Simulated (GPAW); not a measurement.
Runs of GPAW 26.7.0 on TiO2. Symmetry: P4_2/mnm, No. 136, tetragonal system. The conventional cell has a = 4.600 Å, b = 4.600 Å, c = 2.959 Å, α = 90.00°, β = 90.00°, γ = 90.00°. Ti (site symmetry mmm) is surrounded by 6 O at 1.95 to 1.98 Å. O (site symmetry m2m) has 3 Ti at 1.95 to 1.98 Å as nearest neighbours. The cell is a database's computed one.

| task | level | potentials or basis | cell | cutoff (eV) | band path | band points | optimizer | fmax | max steps | gap on the mesh (eV) | pressure (GPa) | relaxed volume (Å³/atom) | largest force (eV/Å) |
| --- | --- | --- | --- | --- | --- | --- | --- | --- | --- | --- | --- | --- | --- |
| band structure | WC | PAW data sets generated in the run's folder for this functional, pw | as given | 800 | GXMGZRAZ,XR,MA | 80 | - | - | - | 1.84 | -1.4 | - | (b) |
| relaxation of cell and atoms | rSCAN | GPAW PAW data sets (gpaw-data 1.2.1), pw | relaxed to 1 GPa | 800 | - | - | FIRE | 0.02 eV/Å | 60 | 2.20 | 1.1 | - | 0.01 |
| band structure | PBEsol | PAW data sets generated in the run's folder for this functional, pw | as given | 800 | GXMGZRAZ,XR,MA | 60 | - | - | - | 1.84 | -1.4 | - | 0.03 |
| band structure | GLLB-SC | the program's PAW data sets (release 1.2.1) made for this functional, pw | as given | 800 | GXMGZRAZ,XR,MA | 80 | - | - | - | 3.78 | - | - | - |
| relaxation of cell and atoms | PBEsol | PAW data sets generated in the run's folder for this functional, pw | relaxed | 800 | - | - | LBFGS | 0.02 eV/Å | 100 | 1.85 | 0.1 | 10.37 | - |
| relaxation of cell and atoms | BLYP | PAW data sets generated in the run's folder for this functional, pw | relaxed | 800 | - | - | BFGS | 0.05 eV/Å | 100 | 1.82 | 0.2 | 10.92 | 0.04 |
| band structure | PBE | JTH PAW 2.0, PBE, pw | as given | 800 | GXMGZRAZ,XR,MA | 80 | - | - | - | (a) | 4.8 | - | 0.01 |

Alike in all rows: no spin polarisation; k mesh 4 × 4 × 6; smearing fermi-dirac 0.05 eV.

Q: Fill in the values left out.

A: (a) 1.86; (b) 0.02.

Caveats: the real-space grid changes only in steps as the cell moves (some runs); the PAW data sets were made with another functional, which shifts forces and pressure a little (some runs); the GLLB-SC gap is the Kohn-Sham gap of the path plus the derivative discontinuity (some runs); a model potential gives levels but no total energy (some runs); the program truncates these outside data sets (some runs).

A k mesh can miss the band edges.

Wall time of the runs with 6 atoms in the input: WC band structure, 2.1 min; PBEsol band structure, 2.6 min; PBE band structure, 3.3 min; GLLB-SC band structure, 3.6 min; PBEsol cell relaxation, 5.8 min; BLYP cell relaxation, 7.4 min; rSCAN cell relaxation, 39 min. They ran on one thread of Arm Neoverse V1 or Intel Xeon Platinum 8488C (Sapphire Rapids). This isn't a like-for-like benchmark. The hosts were shared with other jobs.
